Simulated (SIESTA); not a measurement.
The system is CuNi.

```
CELL_PARAMETERS angstrom
1.23899 0.71533 4.07152
-1.23899 0.71533 4.07152
0.00000 -1.43066 4.07152
ATOMIC_POSITIONS crystal
Cu 0.00000 0.00000 0.00000
Ni 0.50000 0.50000 0.50000
```

The cell comes from a database or a generator and needn't be the stable form of this composition.

Base run:

| Quantity | Value |
| --- | --- |
| Program | SIESTA 5.4.2 |
| Functional | PBE |
| Potentials or basis | PseudoDojo 0.4 standard (PBE files) |
| Basis | DZP (energy shift 0.003 Ry; two zetas on semicore shells) |
| Grid cutoff | 800 Ry |
| Energy shift | 0.003 Ry |
| k mesh | 12 × 12 × 12 |
| Occupations | fermi-dirac, width 0.05 eV |
| Spin | collinear spin, ferromagnetic start |
| Starting moments | [0.6, 1.0] μB |
| Fixed moment | 0 μB |

Its results: pressure 7.9 GPa.

The run is repeated on the same cell with these changes: fixed moment from 0 μB to 2 μB. What comes out?

Pressure 17.8 GPa; site moments Cu +0.50; Ni +1.50 μB.

Caveats: short orbitals over semicore shells can move pressures by several GPa; the basis of atomic orbitals isn't converged, which shifts pressures, moduli and gaps; the total moment is fixed, so each spin has its own Fermi level; the moment is held away from its start (some runs).

Run times: of two timed runs behind this (PBE single point; inputs of 2 atoms), the shorter took 6 min of wall time and the longer 6.4 min, on one thread of Intel Xeon Platinum 8488C (Sapphire Rapids). Launch command: `siesta < CuNi.fdf > CuNi.out 2>&1`. The hosts were shared with other jobs.
